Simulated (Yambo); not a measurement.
# TiSe2 (P-3m1) in Yambo: further runs

The runs below take TiSe2 through G0W0 quasiparticle levels, optical spectrum, optical spectrum by the Bethe-Salpeter equation, with PBEsol.

The COD entry that gives the cell may itself be a prediction, so a difference from it is no test against experiment.

Everything below comes from runs of Yambo 5.3.0. Logs are shortened: lines on timing, memory, paths and dates and some standing lists are left out, and cuts for length are marked.

## 1. Starting point

The structure is trigonal, space group P-3m1 (No. 164). The conventional cell has a = 3.536 Å, b = 3.536 Å, c = 6.004 Å, α = 90.00°, β = 90.00°, γ = 120.00°. Around Se (site symmetry 3m) lie 3 Ti at 2.55 Å. Ti (site symmetry -3m) is surrounded by 6 Se at 2.55 Å.

## 2. G0W0 quasiparticle levels, PBEsol

g0w00.in reads:

```
gw0
dyson
el_el_corr
rim_cut
HF_and_locXC
ppa
em1d
RandQpts= 1000000
RandGvec= 50 RL
EXXRLvcs= 86 Ry
VXCRLvcs= 86 Ry
Chimod= "HARTREE"
% BndsRnXp
 1 | 102 |
%
NGsBlkXp= 12 Ry
% LongDrXp
 1 | 1 | 1 |
%
PPAPntXp= 27.21138 eV
% GbndRnge
 1 | 102 |
%
GTermKind= "BG"
DysSolver= "n"
ExtendOut
% QPkrange
 1 | 1 | 18 | 25 |
 4 | 4 | 18 | 25 |
 6 | 6 | 18 | 25 |
%
```

scf.in reads:

```
&CONTROL
  calculation = 'scf'
  prefix = 'pwscf'
  outdir = './tmp'
  pseudo_dir = './pseudo'
/
&SYSTEM
  ibrav = 0
  nat = 3
  ntyp = 2
  ecutwfc = 86
  nbnd = 31
  occupations = 'smearing'
  smearing = 'fd'
  degauss = 0.00367493
  force_symmorphic = .true.
/
&ELECTRONS
  conv_thr = 6d-10
  electron_maxstep = 120
  mixing_beta = 0.5
/
ATOMIC_SPECIES
Se    78.9710 Se.upf
Ti    47.8670 Ti.upf
CELL_PARAMETERS angstrom
   3.5360000000    0.0000000000    0.0000000000
  -1.7680000000    3.0622658278    0.0000000000
   0.0000000000    0.0000000000    6.0040000000
ATOMIC_POSITIONS crystal
Se     0.6666666667    0.3333333333    0.7448000000
Se     0.3333333333    0.6666666667    0.2552000000
Ti     0.0000000000    0.0000000000    0.0000000000
K_POINTS automatic
12 12 6 0 0 0
```

nscf.in reads:

```
&CONTROL
  calculation = 'nscf'
  prefix = 'pwscf'
  outdir = './tmp'
  pseudo_dir = './pseudo'
/
&SYSTEM
  ibrav = 0
  nat = 3
  ntyp = 2
  ecutwfc = 86
  nbnd = 102
  occupations = 'smearing'
  smearing = 'fd'
  degauss = 0.00367493
  force_symmorphic = .true.
/
&ELECTRONS
  conv_thr = 1d-08
  diago_full_acc = .true.
  diago_thr_init = 1d-06
/
ATOMIC_SPECIES
Se    78.9710 Se.upf
Ti    47.8670 Ti.upf
CELL_PARAMETERS angstrom
   3.5360000000    0.0000000000    0.0000000000
  -1.7680000000    3.0622658278    0.0000000000
   0.0000000000    0.0000000000    6.0040000000
ATOMIC_POSITIONS crystal
Se     0.6666666667    0.3333333333    0.7448000000
Se     0.3333333333    0.6666666667    0.2552000000
Ti     0.0000000000    0.0000000000    0.0000000000
K_POINTS automatic
3 3 2 0 0 0
```

Potentials or basis: PseudoDojo 0.4.1 SR PBEsol standard.

Run with:

```
$ OMP_NUM_THREADS=1 pw.x -in scf.in > scf.out
$ OMP_NUM_THREADS=1 pw.x -in nscf.in > nscf.out
$ cd tmp/pwscf.save; p2y; mv SAVE ../..; cd ../..
$ OMP_NUM_THREADS=1 yambo
$ OMP_NUM_THREADS=1 yambo -F g0w00.in -J g0w00 -C g0w00_out
```

Yambo's report:

```text
[... sections 02.01 to 02.04 as in the set-up run ...]

  [02.05] Energies & Occupations
  ==============================

  [X] === General ===
  [X] Electronic Temperature                        :  0.258606E-1   300.100    [eV K]
  [X] Bosonic    Temperature                        :  0.258606E-1   300.100    [eV K]
  [X] Finite Temperature mode                       : yes
  [X] El. density                                   :  0.67679E+24 [cm-3]
  [X] Fermi Level                                   :  10.07944 [eV]

  [X] === Gaps and Widths ===
  [X] Conduction Band Min                           :  10.07944 [eV]
  [X] Valence Band Max                              :  10.07944 [eV]
  [X] Filled Bands                                  :  19
  [X] Metallic Bands                                :  20  23
  [X] Empty Bands                                   :   24  102

  [X] === Metallic Characters ===
  [X] N of el / N of met el                         :  44.00000   4.62391
  [X] Average metallic occ.                         :  0.288994

  [WARNING] [X] Metallic system

 [03] Transferred momenta grid and indexing
 ==========================================

 IBZ Q-points                                      :   6
 BZ  Q-points                                      :  18

 K/Q-points units:
 rlu = crystal or reduced units; cc = cartesian coordinates; iku = interal k-units

 Q [1]          [rlu]:  0.000000  0.000000  0.000000
 Q [2]          [rlu]:  0.000000  0.000000 -0.500000
 Q [3]          [rlu]:  0.84636E-17  0.33333       0.0000
 Q [4]          [rlu]:  0.84636E-17  0.33333     -0.50000
 Q [5]          [rlu]:  0.333333  0.333333  0.000000
 Q [6]          [rlu]:  0.333333  0.333333 -0.500000

 [04] Coloumb potential Random Integration (RIM)
 ===============================================

  [04.01] RIM initialization
  ==========================

  * Diagonal components only detected *

  8 x (sBL volume)        :  0.251284 [a.u.]
  sBZ random points       :  1000000
  Points outside the sBZ  :   7980387
  RL volume               :  0.565389 [a.u.]
  Integrated volume       :  0.566778 [a.u.]

  [04.02] RIM integrals
  =====================

  Gamma point sphere radius             :  0.114465 [a.u.]
  Points outside the sphere             :   800056
  [Int_sBZ(q=0) 1/q^2]*(Vol_sBZ)^(-1/3) =:  7.684655
                                 should be <:  7.795600
  [WR./g0w00//ndb.RIM]------------------------------------------------------------
   Brillouin Zone Q/K grids (IBZ/BZ)                :   6  18   6  18
   Coulomb cutoff potential                         : none
   Coulombian RL components                         :   55
   Coulombian diagonal components                   : yes
   RIM random points                                :  1000000
   RIM  RL volume             [a.u.]                :  0.566778
   Real RL volume             [a.u.]                :  0.565389
   Eps^-1 reference component                       : 0
   Eps^-1 components                                :  0.000000  0.000000  0.000000
   RIM anysotropy factor                            :  0.000000

  Summary of Coulomb integrals for non-metallic bands |Q|[au] RIM/Bare

  Q [1] 0.100000E-4 0.985768 * Q [2] 0.276892 0.975297
  Q [3] 0.361924 1.092552 * Q [4] 0.455695 1.048478
  Q [5] 0.626870 1.032647 * Q [6] 0.685299 1.024914

 [05] Dipoles
 ============

  [05.01] Setup: observables and procedures
  =========================================

  [WARNING] [x,Vnl] slows the Dipoles computation. To neglect it rename the ns.kb_pp file
[... 131 lines left out ...]
  [Hartree-Fock] Electronic Temperature             :  0.258606E-1   300.100    [eV K]
  [Hartree-Fock] Bosonic    Temperature             :  0.258606E-1   300.100    [eV K]
  [Hartree-Fock] Finite Temperature mode            : yes
  [Hartree-Fock] El. density                        :  0.67679E+24 [cm-3]
  [Hartree-Fock] Fermi Level                        :  10.07944 [eV]

  [Hartree-Fock] === Gaps and Widths ===
  [Hartree-Fock] Conduction Band Min                :  10.07944 [eV]
  [Hartree-Fock] Valence Band Max                   :  10.07944 [eV]
  [Hartree-Fock] Filled Bands                       :  19
  [Hartree-Fock] Metallic Bands                     :  20  23
  [Hartree-Fock] Empty Bands                        :   24  102

  [Hartree-Fock] === Metallic Characters ===
  [Hartree-Fock] N of el / N of met el              :  44.00000   4.62391
  [Hartree-Fock] Average metallic occ.              :  0.288994

  [WARNING] [Hartree-Fock] Metallic system

 [08] Dyson equation: Newton solver
 ==================================

 [WARNING] Response block size in GW reduced to 325     RL (6109    mHa)

  [08.01] G0W0 (W PPA)
  ====================

  [  GW  ] Bands range     :    1  102
  [GW/PPA] G damping       :  0.100000 [eV]

  QP @ state[ 1 ] K range:  1  1
  QP @ state[ 1 ] b range:  18  25
  QP @ state[ 2 ] K range:   4   4
  QP @ state[ 2 ] b range:  18  25
  QP @ state[ 3 ] K range:   6   6
  QP @ state[ 3 ] b range:  18  25
[... 11 lines left out ...]
   :: Time ordering fails/rest    :  0.501280
   :: Mean rel dev of PP cond     :  0.396965
   Current Q-pt index             :   4
   :: PP condition fails/total    :  0.425051
   :: Time ordering fails/rest    :  0.500832
   :: Mean rel dev of PP cond     :  0.425051
   Current Q-pt index             :   5
   :: PP condition fails/total    :  0.364421
   :: Time ordering fails/rest    :  0.500097
   :: Mean rel dev of PP cond     :  0.364416
   Current Q-pt index             :   6
   :: PP condition fails/total    :  0.437226
   :: Time ordering fails/rest    :  0.500866
   :: Mean rel dev of PP cond     :  0.437222

  [08.02] QP properties and I/O
  =============================

  Legend (energies in eV)
  - B  : Band       - Eo  : bare energy
  - E  : QP energy  - Z   : Renormalization factor
  - So : Sc(Eo)     - S   : Sc(E)
  - dSp: Sc derivative precision

  - lXC: Local XC (Perdew, Burke & Ernzerhof SOL(X)+Perdew, Burke & Ernzerhof SOL(C))
  -nlXC: non-Local XC (Hartree-Fock)

  QP [eV] @ K [1] (iku):  0.000000  0.000000  0.000000
   B=18 Eo= -2.43 E= -2.77 E-Eo= -0.35 Re(Z)=0.74 Im(Z)=-0.207552E-2 nlXC= -18.1254 lXC= -15.8256 So=  1.83482
   B=19 Eo= -2.43 E= -2.78 E-Eo= -0.35 Re(Z)=0.74 Im(Z)=-0.207364E-2 nlXC= -18.1253 lXC= -15.8256 So=  1.83131
   B=20 Eo=  0.08 E= -0.80 E-Eo= -0.88 Re(Z)=0.77 Im(Z)=-0.155820E-2 nlXC= -14.1783 lXC= -14.3569 So= -1.32463
   B=21 Eo=  0.33 E=  0.64 E-Eo=  0.32 Re(Z)=0.72 Im(Z)=-0.204832E-2 nlXC= -12.3464 lXC= -18.8156 So= -6.02824
   B=22 Eo=  0.33 E=  0.63 E-Eo=  0.30 Re(Z)=0.72 Im(Z)=-0.205048E-2 nlXC= -12.3463 lXC= -18.8156 So= -6.04516
   B=23 Eo=  0.37 E= -0.49 E-Eo= -0.86 Re(Z)=0.77 Im(Z)=-0.155888E-2 nlXC= -13.8133 lXC= -14.5551 So= -1.85627
   B=24 Eo=  0.37 E= -0.49 E-Eo= -0.86 Re(Z)=0.77 Im(Z)=-0.155408E-2 nlXC= -13.8131 lXC= -14.5551 So= -1.85566
   B=25 Eo=  0.50 E=  0.71 E-Eo=  0.21 Re(Z)=0.72 Im(Z)=-0.195706E-2 nlXC= -11.2710 lXC= -17.8557 So= -6.29989

  QP [eV] @ K [4] (iku):  0.000000  0.333333 -0.500000
   B=18 Eo= -4.29 E= -5.00 E-Eo= -0.71 Re(Z)=0.75 Im(Z)= 0.172651E-2 nlXC= -16.7772 lXC= -12.7416 So=  3.09004
   B=19 Eo= -2.68 E= -3.29 E-Eo= -0.62 Re(Z)=0.75 Im(Z)=-0.155380E-2 nlXC= -16.8582 lXC= -14.0464 So=  1.99598
   B=20 Eo= -2.45 E= -2.89 E-Eo= -0.44 Re(Z)=0.75 Im(Z)=-0.168626E-2 nlXC= -18.1494 lXC= -15.4683 So=  2.09250
   B=21 Eo= -1.58 E= -2.41 E-Eo= -0.83 Re(Z)=0.77 Im(Z)=-0.150320E-2 nlXC= -16.5925 lXC= -13.5417 So=  1.96392
   B=22 Eo= -1.15 E= -1.89 E-Eo= -0.74 Re(Z)=0.76 Im(Z)=-0.183214E-2 nlXC= -16.8110 lXC= -14.3956 So=  1.43858
   B=23 Eo= -0.03 E= -0.02 E-Eo=  0.00 Re(Z)=0.73 Im(Z)=-0.188175E-2 nlXC= -13.8510 lXC= -16.9653 So= -3.10807
   B=24 Eo=  1.33 E=  1.50 E-Eo=  0.16 Re(Z)=0.71 Im(Z)=-0.527402E-2 nlXC= -12.6789 lXC= -19.4771 So= -6.56611
   B=25 Eo=  1.58 E=  1.77 E-Eo=  0.19 Re(Z)=0.72 Im(Z)=-0.581718E-2 nlXC= -12.3029 lXC= -19.4196 So= -6.85017

  QP [eV] @ K [6] (iku):  0.333333  0.500000 -0.500000
   B=18 Eo= -4.43 E= -5.12 E-Eo= -0.69 Re(Z)=0.75 Im(Z)=-0.947747E-2 nlXC= -16.3923 lXC= -12.3685 So=  3.09476
   B=19 Eo= -3.94 E= -4.67 E-Eo= -0.72 Re(Z)=0.75 Im(Z)= 0.462622E-2 nlXC= -16.6876 lXC= -12.7444 So=  2.97636
   B=20 Eo= -3.27 E= -4.06 E-Eo= -0.79 Re(Z)=0.76 Im(Z)=-0.206922E-2 nlXC= -16.1949 lXC= -12.3596 So=  2.79910
   B=21 Eo= -2.18 E= -2.73 E-Eo= -0.55 Re(Z)=0.75 Im(Z)=-0.155006E-2 nlXC= -18.0866 lXC= -15.2091 So=  2.13945
   B=22 Eo= -2.18 E= -2.74 E-Eo= -0.56 Re(Z)=0.75 Im(Z)=-0.155162E-2 nlXC= -18.0865 lXC= -15.2091 So=  2.13488
   B=23 Eo=  0.97 E=  1.22 E-Eo=  0.25 Re(Z)=0.71 Im(Z)=-0.222405E-2 nlXC= -11.6935 lXC= -19.0864 So= -7.04604
   B=24 Eo=  1.13 E=  1.31 E-Eo=  0.18 Re(Z)=0.71 Im(Z)=-0.194215E-2 nlXC= -12.0924 lXC= -18.7743 So= -6.42684
   B=25 Eo=  1.13 E=  1.32 E-Eo=  0.19 Re(Z)=0.71 Im(Z)=-0.190475E-2 nlXC= -12.0924 lXC= -18.7743 So= -6.41590

  [WR./g0w00//ndb.QP]-------------------------------------------------------------
   Lattice constants                                :   6.68207   5.78684  11.34592
   Coulomb cutoff potential                         : none
   Electronic Temperature                           :  300.1000 [K]
   Bosonic    Temperature                           :  300.1000 [K]
   Green`s function   energies                      : Perdew, Burke & Ernzerhof SOL(X)+Perdew, Burke & Ernzerhof SOL(C)
   wavefunctions                                    : Perdew, Burke & Ernzerhof SOL(X)+Perdew, Burke & Ernzerhof SOL(C)
   PPA    diel. fun.  energies                      : Perdew, Burke & Ernzerhof SOL(X)+Perdew, Burke & Ernzerhof SOL(C)
   wavefunctions                                    : Perdew, Burke & Ernzerhof SOL(X)+Perdew, Burke & Ernzerhof SOL(C)
   QP tot states                                    :  24
   GW solver                                        : Newton
   GW approximation                                 : PPA
   PPA imaginary Energy                             :  27.21138 ev
   RIM G`s                                          :   55
   RIM random pts                                   :  1000000
   dS/dw steps                                      :  2
   dS/dw step                                       :  0.100000 ev
   X G`s                                            :   325 used
   X G`s                                            :   325 disk
   X bands                                          :    1  102
   X poles                                          :  100.0000 o/o
   X e/h E range                                    : -1.000000 -1.000000 ev
   X Hxc Kernel                                     : HARTREE
   X BZ energy Double Grid                          : no
   X Optical Averaged directions                    : none
   Sc/G bands                                       :    1  102
   Sc/G damping                                     :  0.100000 ev
   Sc bands terminator                              : yes
   Sc terminator kind                               : BG
   Sc Terminator pole                               :  40.81708
   Sx RL components                                 :   5841

   QP @ state[ 1 ] K range                          :  1  1
   QP @ state[ 1 ] b range                          :  18  25
   QP @ state[ 2 ] K range                          :   4   4
   QP @ state[ 2 ] b range                          :  18  25
   QP @ state[ 3 ] K range                          :   6   6
   QP @ state[ 3 ] b range                          :  18  25
   GF energies kind                                 : Perdew, Burke & Ernzerhof SOL(X)+Perdew, Burke & Ernzerhof SOL(C)
   GF WF`s kind                                     : Perdew, Burke & Ernzerhof SOL(X)+Perdew, Burke & Ernzerhof SOL(C)
   Xs energies kind                                 : Perdew, Burke & Ernzerhof SOL(X)+Perdew, Burke & Ernzerhof SOL(C)
   Xs WF`s kind                                     : Perdew, Burke & Ernzerhof SOL(X)+Perdew, Burke & Ernzerhof SOL(C)
```

Wall time 9.3 min (1 thread of Arm Neoverse V2, shared host); peak memory 0.4 GiB.

Results:

```yaml
Band_gap_on_the_k_mesh_mean-field_level: none (metal or under the smearing width)
```

Quasiparticle terms (eV):
```csv
k point,band,Kohn-Sham level,Vxc,Σx,Σc,Z,result
"(0.000, 0.000, 0.000)",18,-2.43,-15.83,-18.13,1.83,0.74,-2.77
"(0.000, 0.000, 0.000)",19,-2.43,-15.83,-18.13,1.83,0.74,-2.78
"(0.000, 0.000, 0.000)",20,0.08,-14.36,-14.18,-1.32,0.77,-0.80
"(0.000, 0.000, 0.000)",21,0.33,-18.82,-12.35,-6.03,0.72,0.64
"(0.000, 0.000, 0.000)",22,0.33,-18.82,-12.35,-6.05,0.72,0.63
"(0.000, 0.000, 0.000)",23,0.37,-14.56,-13.81,-1.86,0.77,-0.49
"(0.000, 0.000, 0.000)",24,0.37,-14.56,-13.81,-1.86,0.77,-0.49
"(0.000, 0.000, 0.000)",25,0.50,-17.86,-11.27,-6.30,0.72,0.71
"(0.000, 0.333, -0.500)",18,-4.29,-12.74,-16.78,3.09,0.75,-5.00
"(0.000, 0.333, -0.500)",19,-2.68,-14.05,-16.86,2.00,0.75,-3.29
"(0.000, 0.333, -0.500)",20,-2.45,-15.47,-18.15,2.09,0.75,-2.89
"(0.000, 0.333, -0.500)",21,-1.58,-13.54,-16.59,1.96,0.77,-2.41
"(0.000, 0.333, -0.500)",22,-1.15,-14.40,-16.81,1.44,0.76,-1.89
"(0.000, 0.333, -0.500)",23,-0.03,-16.97,-13.85,-3.11,0.73,-0.02
"(0.000, 0.333, -0.500)",24,1.33,-19.48,-12.68,-6.57,0.71,1.50
"(0.000, 0.333, -0.500)",25,1.58,-19.42,-12.30,-6.85,0.72,1.77
"(0.333, 0.333, -0.500)",18,-4.43,-12.37,-16.39,3.09,0.75,-5.12
"(0.333, 0.333, -0.500)",19,-3.94,-12.74,-16.69,2.98,0.75,-4.67
"(0.333, 0.333, -0.500)",20,-3.27,-12.36,-16.19,2.80,0.76,-4.06
"(0.333, 0.333, -0.500)",21,-2.18,-15.21,-18.09,2.14,0.75,-2.73
```

Caveat: the k mesh is coarse (spacing up to 0.68 Å⁻¹), so the values aren't converged; the potentials hold a filled d shell without the s and p states of that shell, which can shift GW gaps by tenths of an eV, either way; the plasmon-pole model is rough for a metal; the screening block or the number of bands is too small for a converged GW gap; the ground state has no gap, which makes the many-body step unreliable; this version prints the column dSc/dw multiplied by 27.2; the terminator is approximate in this version, by hundredths of an eV.

[end of part 1 of 3]
